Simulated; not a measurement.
Li2Se:

```
Se Li
1.0
     0.00000    3.00250    3.00250
     3.00250    0.00000    3.00250
     3.00250    3.00250    0.00000
Se Li
1 2
Direct
  0.00000 0.00000 0.00000
  0.75000 0.75000 0.75000
  0.25000 0.25000 0.25000
```

Base run:

| Property | Result |
| --- | --- |
| Program | unnamed code |
| Functional | PBE |
| Potentials or basis | all-electron LAPW, scalar-relativistic |
| Cutoff | 150 eV (chosen from the basis error) |
| Basis error allowed | 0.002 eV/atom |
| k mesh | 8 × 8 × 8 |
| Occupations | fermi-dirac, width 0.05 eV |
| Spin | no spin polarisation |

Its results: band gap on the k mesh 2.98 eV, indirect (least direct gap 3.38 eV); pressure 0.0 GPa.

Problem. The run is repeated on the same cell with these changes: functional from PBE to PBEsol. What comes out?

Solution. Band gap on the k mesh 2.84 eV, indirect (least direct gap 3.23 eV); pressure -1.0 GPa.

PBEsol binds more tightly than PBE, so the same cell stands under less pressure.

Wall time of the runs with 3 atoms in the input: PBEsol band structure, 2.8 s; PBE band structure, 3.2 s. They ran on 2 threads of Intel Xeon Platinum 8375C (Ice Lake). Each time covers all that its run computed. The hosts were shared with other jobs. The program was a development build.
